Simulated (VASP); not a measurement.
**CuPd (Skaergaardite): relaxation of the atoms with r2SCAN**

CuPd (Skaergaardite):

```
CELL_PARAMETERS angstrom
2.98800 0.00000 0.00000
0.00000 2.98800 0.00000
0.00000 0.00000 2.98800
ATOMIC_POSITIONS crystal
Pd 0.49730 0.50221 0.50091
Cu 0.00356 0.00012 0.00098
```

The cell isn't the ideal one: atoms moved at random, drawn with an rms of 0.02 Å.

| Quantity | Value |
| --- | --- |
| Program | VASP 6.6.1 |
| Task | relaxation of the atoms |
| Functional | r2SCAN |
| Potentials or basis | VASP PAW PBE potentials, release 64 (Pd, Cu) |
| Cutoff | 520 eV |
| k mesh | 9 × 9 × 9 |
| Occupations | methfessel-paxton, width 0.1 eV |
| Spin | no spin polarisation |
| Optimiser | vasp |
| Further INCAR settings | ALGO = Normal; EDIFF = 1.00e-07; IBRION = 2; EDIFFG = -1.00e-02; NSW = 40 |

```yaml
Energy_gained_by_relaxing: 0.7 meV/atom
Ionic_steps: 3
Pressure_after_relaxing: -0.6 GPa
Band_gap_on_the_k_mesh: none (metal or under the smearing width)
```

The path:
```
step  energy change (eV)  largest force (eV/Å)  pressure (GPa)
   1              0.0000                0.1319           -0.58
   2             -0.0011                0.0473           -0.58
   3             -0.0013                0.0007           -0.57
```

Final structure:
```
CELL_PARAMETERS angstrom
2.98800 0.00000 0.00000
0.00000 2.98800 0.00000
0.00000 0.00000 2.98800
ATOMIC_POSITIONS crystal
Pd 0.50047 0.50120 0.50099
Cu 0.00040 0.00113 0.00090
```

Levels at points of the mesh, in eV from the Fermi level:
```csv
k point,band 7,band 8,band 9,band 10,band 11,band 12,band 13,band 14
"(0.00, 0.00, 0.00)",-1.14,-1.14,-0.12,-0.12,-0.12,9.53,9.53,9.53
```

Run time: 5.6 min on 1 thread of Intel(R) Xeon(R) 6975P-C (Granite Rapids), with other jobs on the host, peak memory 0.28 GiB.

Caveat: the PAW data sets were made with another functional, which shifts forces and pressure a little.
